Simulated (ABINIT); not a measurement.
A run of ABINIT 10.8.3 (patched build):

Contents of run.abi:

```
# Pseudopotentials
pp_dirpath "./"
pseudos "Ga.LDA_PW-JTH.xml, P.LDA_PW-JTH.xml"

# Structure
acell 3*1.0
rprim
     7.2597965397     0.0000000000     0.0000000000
    -3.6298982698     6.2871682298     0.0000000000
     0.0000000000     0.0000000000    11.9675084254
ntypat 2
znucl 31 15
natom 4
typat 1 1 2 2
xcart
    -0.0000000004     4.1914454867     0.0006521095
     3.6298982702     2.0957227430     5.9844063222
    -0.0000000004     4.1914454867     4.4751960416
     3.6298982702     2.0957227430    10.4589502542

# Plane-wave basis
ecut 20.0
pawecutdg 40.0

# k points
kptopt 1
ngkpt 6 6 3
nshiftk 1
shiftk 0.0 0.0 0.0

# Exchange and correlation
ixc 7

# Bands and occupations
nband 22
occopt 3
tsmear 0.00183747

# SCF cycle
nstep 100
tolvrs 1.0e-9

# Output
iomode 3
prtwf 0
prtden 0
prteig 0
prtebands 0
enunit 1
```

Potentials or basis: JTH PAW LDA v2.0.

The run is started by

```sh
$ abinit run.abi > log 2>&1
```

Hardware: 1 thread of Arm Neoverse V1, with other jobs on the host.

**Question.** Estimate the wall time of this run.

**Answer.** Run time: 24 s on 1 thread of Arm Neoverse V1, on a shared host, peak memory 0.11 GiB. Counts: scf iterations 11, k points 14, bands 22, plane waves 2358.
